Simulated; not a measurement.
# Ga₂Pt under pressure: fit and missing row

Ga₂Pt, Fm-3m, a = 5.919 Å. The structure is a COD entry; whether it is the stable form wasn't checked. The program: PBEsol, PAW, 420 eV, Γ-centred 12×12×12 mesh on 3 atoms, Gaussian smearing 0.10 eV; no spin polarisation. Cell and atoms are relaxed at each pressure, and no other structure is tried, so the rows at high pressure may lie past a change of phase.

| V (Å³/atom) | P (GPa) |
| --- | --- |
| ? | 39.99 |
| 15.440 | 20.00 |
| 16.214 | 10.00 |
| 16.704 | 4.95 |
| 17.035 | 2.00 |
| 17.285 | 0.00 |
| 17.559 | -2.00 |

Take V0 = 17.285 Å³/atom, fit the third-order Birch–Murnaghan form to the other rows, and predict the missing volume.

With the Eulerian strain f = ½[(V0/V)^(2/3) − 1] and y = P/[3f(1 + 2f)^(5/2)], the form is the line y = B0 + 1.5 B0 (B0′ − 4) f. Rows (f, y): 0.03908, 141.3; 0.02178, 137.6; 0.01153, 135.2; 0.00488, 133.3; -0.00522, 131.1. Means f = 0.01441, y = 135.70; Σ(Δf)² = 0.001147, ΣΔfΔy = 0.2668; the slope is their ratio. y = 132.3 + 232.5 f GPa, so B0 = 132.3 GPa and B0′ = 4 + 2 × (232.5)/(3 × 132.3) = 5.17. P = 39.99 GPa is met at f = 0.06616 (y = 147.68), so V = V0 (1 + 2f)^(−3/2) = 14.346 Å³/atom. The run gave 14.330 Å³/atom, so the fit is 0.016 Å³/atom too high, 0.5 % of the span of the series, against an rms of 0.0007 Å³/atom on the fitted rows. The row lies outside the fitted range. The points of y bend away from a line: a fourth-order term fitted to them gives P = 40.08 GPa at this row's volume (the line 40.34, the run 39.99). Also, this row ran on the mesh 14×14×14, its neighbour on 12×12×12, which can shift it a little.

The mesh isn't the same in all rows (12×12×12, 14×14×14). Spin–orbit coupling is left out, which can shift energies with elements as heavy as these.

Timing: 7 of the runs behind this (inputs of 3 atoms) needed 20 to 31 s of wall time each (median 23 s), on one thread of Arm Neoverse V1 (where recorded). Among them: PBEsol cell relaxation, 21 s. Some hosts were shared, so the times are rough. The program was a development build.
